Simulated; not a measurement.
Sensitivity of the gradients in Na2SO4 to the input

Cell: a structure deposited in the COD, atoms as given.

Space group Fddd:1 (No. 70); a = 5.8680, b = 9.8290, c = 12.3020 Å.

```
site  Wyckoff  site symmetry       x       y       z
  Na      16f            .2.  0.2500  0.4334  0.2500
   S       8b            222  0.7500  0.7500  0.7500
   O      32h              1  0.6043  0.6612  0.8178
```

One atom of each set is listed; the run and its k-mesh use a cell of 14 atoms with edges of 7.87, 6.81, 5.72 Å.

Reference run. Method: Kohn–Sham DFT, PBE, plane waves and PAW, scalar-relativistic, 420 eV cutoff, Γ-centred 5×5×5 k-points, Fermi–Dirac smearing 0.02 eV.

(1) The input is changed as follows: `basis.ecutwfc`: not typed → 300 eV; `scf.eigensolver.kind`: not typed → davidson; `crystal.symmetry`: not typed → {detect: false}. What happens to V_zz (10²¹ V/m²) and η?

Results:

(1) 

```json
{"site": "Na", "V_zz reference": "-1.13", "η reference": "0.63", "V_zz changed": "-1.11", "η changed": "0.63"}
{"site": "S", "V_zz reference": "0.33", "η reference": "0.54", "V_zz changed": "0.31", "η changed": "0.57"}
{"site": "O", "V_zz reference": "12.95", "η reference": "0.11", "V_zz changed": "12.47", "η changed": "0.11"}
```

The largest change of V_zz is on O, from 12.95 to 12.47. In per cent, |V_zz| changes by -2 on Na, -4 on O (all sites that start above 0.5). SCF iterations: 6 and 7. New warnings: cutoff below recommended. In the changed run the cutoff of 300 eV lies below the one recommended for these PAW files, yet the gradients stay close to the reference.

On the reference run: At this cell the principal stresses reach 5 GPa in size with PBE, which can matter for small gradients. The largest force is 1.0 eV/Å, so the atoms aren't at the calculated equilibrium and relaxing them would move these values.

Timing: of two timed runs behind this (inputs of 14 atoms), the shorter needed 24 s of wall time and the longer 1.7 min, on one thread of Arm Neoverse V1. Launch command: `dft run input.yaml --threads 1 --pin off --max-ram 2560MiB --backend cpu --events-out ev --progress --plain --runs-dir out`. The hosts were shared with other jobs. The program was a development build.
